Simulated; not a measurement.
**CO2 with fluorine replacing O: gradients before and after relaxing the atoms**

Start: a supercell of CO2 (space group Pna2_1) built from a Materials Project structure (computed, not necessarily an observed phase), with all atoms left at the host's positions.

```
CELL_PARAMETERS angstrom
0.00000 3.76682 5.58326
10.99467 0.00000 5.58326
10.99467 3.76682 0.00000
ATOMIC_POSITIONS crystal
C 0.83790 0.26438 0.39938
C 0.33790 0.76438 0.89938
C 0.51438 0.08790 0.24834
C 0.01438 0.58790 0.74834
C 0.25166 0.35062 0.48562
C 0.75166 0.85062 0.98562
C 0.10062 0.00166 0.16210
C 0.60062 0.50166 0.66210
O 0.90546 0.14317 0.42225
O 0.40546 0.64317 0.92226
O 0.39317 0.15546 0.27912
O 0.89317 0.65546 0.77912
O 0.22088 0.32775 0.60683
O 0.72088 0.82774 0.10683
O 0.07774 0.97088 0.09454
O 0.57774 0.47088 0.59454
F 0.77065 0.38645 0.37610
O 0.27065 0.88645 0.87610
O 0.63645 0.02065 0.21680
O 0.13645 0.52065 0.71680
O 0.28320 0.37390 0.36355
O 0.78320 0.87390 0.86355
O 0.12390 0.03320 0.22935
O 0.62390 0.53320 0.72935
```

Sites (sets of like atoms) are named by element and the number of their first atom in this list.

Computed with an electronic-structure code: DFT, PBE, plane waves and PAW, scalar-relativistic, collinear spin, 420 eV cutoff, Γ-centred 3×3×3 k-points, Fermi–Dirac smearing 0.01 eV. Start moments as typed (μB): 1 on each F, none on the rest.

The largest force at the start is 7.5 eV/Å. Relaxing the ions at fixed cell moves them by 1.007 Å at most (atom 1, C) and 0.753 Å rms. End positions:

```
CELL_PARAMETERS angstrom
0.00000 3.76682 5.58326
10.99467 0.00000 5.58326
10.99467 3.76682 0.00000
ATOMIC_POSITIONS crystal
C 0.73667 0.34058 0.27541
C 0.27072 0.83755 0.78113
C 0.57100 0.03597 0.33628
C 0.05978 0.53195 0.83989
C 0.16764 0.44263 0.43271
C 0.66116 0.94602 0.93015
C 0.19914 0.90190 0.22842
C 0.69394 0.40027 0.72850
O 0.85339 0.16479 0.38301
O 0.31697 0.70566 0.82043
O 0.41628 0.12301 0.33445
O 0.90580 0.60758 0.84972
O 0.14643 0.37104 0.58793
O 0.65336 0.87018 0.08881
O 0.13214 0.88991 0.15445
O 0.62380 0.39648 0.64726
F 0.77089 0.44015 0.27640
O 0.22578 0.96830 0.74324
O 0.72563 0.94893 0.33796
O 0.21324 0.45603 0.83009
O 0.18886 0.51431 0.27743
O 0.66931 0.02092 0.77216
O 0.26617 0.91383 0.30237
O 0.76388 0.40399 0.80981
```

```
site  atom  moved (Å)                        first shell before                         first shell after  V_zz before (10²¹ V/m²)  η before
  C1     1      1.007  1 O at 1.17 Å, 1 F at 1.18 Å, angle 180°  1 O at 1.18 Å, 1 F at 1.34 Å, angle 128°                    -5.56      0.52
  C3     3      0.674            2 O at 1.17–1.18 Å, angle 180°                 2 O at 1.17 Å, angle 180°                    -2.89      0.02
  O9     9      0.430                             1 C at 1.17 Å                             1 C at 1.18 Å                   -10.24      0.34
 O13    13      0.475                             1 C at 1.17 Å                             1 C at 1.17 Å                     6.74      0.08
 O14    14      0.442                             1 C at 1.17 Å                             1 C at 1.17 Å                     6.73      0.03
   F    17      0.698                             1 C at 1.18 Å                             1 C at 1.34 Å                     23.7      0.42
 O19    19      0.966                             1 C at 1.18 Å                             1 C at 1.17 Å                     7.58      0.02
 O21    21      0.940                             1 C at 1.18 Å                             1 C at 1.17 Å                     7.37      0.08
 O22    22      1.003                             1 C at 1.18 Å                             1 C at 1.17 Å                     7.39      0.07
 O23    23      0.966                             1 C at 1.18 Å                             1 C at 1.17 Å                     7.55      0.03
```

Problem. How do the gradients change?

Solution. 

```json
{"site": "C1", "atom": "1", "V_zz after": "-4.64", "η after": "0.44", "change of V_zz": "+0.92"}
{"site": "C3", "atom": "3", "V_zz after": "-2.91", "η after": "0.02", "change of V_zz": "-0.02"}
{"site": "O9", "atom": "9", "V_zz after": "-7.73", "η after": "0.25", "change of V_zz": "–"}
{"site": "O13", "atom": "13", "V_zz after": "7.09", "η after": "0.05", "change of V_zz": "+0.35"}
{"site": "O14", "atom": "14", "V_zz after": "7.11", "η after": "0.03", "change of V_zz": "+0.38"}
{"site": "F", "atom": "17", "V_zz after": "24.4", "η after": "0.30", "change of V_zz": "+0.69"}
{"site": "O19", "atom": "19", "V_zz after": "7.17", "η after": "0.03", "change of V_zz": "-0.41"}
{"site": "O21", "atom": "21", "V_zz after": "7.11", "η after": "0.06", "change of V_zz": "-0.26"}
{"site": "O22", "atom": "22", "V_zz after": "7.05", "η after": "0.03", "change of V_zz": "-0.34"}
{"site": "O23", "atom": "23", "V_zz after": "7.09", "η after": "0.03", "change of V_zz": "-0.46"}
```

The largest change of V_zz along a kept axis is on C1, from -5.56 to -4.64. The whole tensor moves most on F, by 20.57 along its most changed direction. In per cent, |V_zz| changes by -16 to +1 on C, -6 to +6 on O, +3 on F (all sites that start above 2, bar those whose gradient vanishes or changes sign or whose main axis turns by over 40°). On O9 the largest principal value lies along another axis in the second run, so the two V_zz can't be compared directly. The table leaves out 14 of the 24 sites, with |V_zz| up to 7.58; their tensors move by 2.88 at most along any direction. The statements above cover all sites. The electronic state changes along with the positions (absolute moment from 0.8 to 1.0 μB, a gap opens), so the changes aren't those of geometry alone. The host's own positions weren't relaxed first, so part of the change far from the defect can be the host's relaxation.

The defect repeats with the cell of 24 atoms, so it feels its images: sites between two images don't show the values beside a lone defect, and zeros or small values of η there can come from the images' arrangement. C and O carry a gradient in the pure host already, so the values there aren't the defect's effect alone. The run lost most of its start moments on F; a state with other moments may lie lower.
Before: The defect cell has no gap above 0.1 eV on its mesh, so the values can hang on the smearing and the k-mesh. The neighbours have not yet relaxed around the defect (largest force 7.5 eV/Å), so the values at and beside it are those of a strained start, not of the defect in a real crystal.

Timing: of two timed runs behind this (inputs of 24 atoms), the shorter took 2.1 min of wall time and the longer 23 min, on 4 threads of Arm Neoverse V2. Launch command: `dft run input.yaml --threads 4 --pin off --max-ram 8192MiB --backend cpu --events-out ev --progress --plain --runs-dir out`. The machines were shared, so the times are rough. The program was a development build.
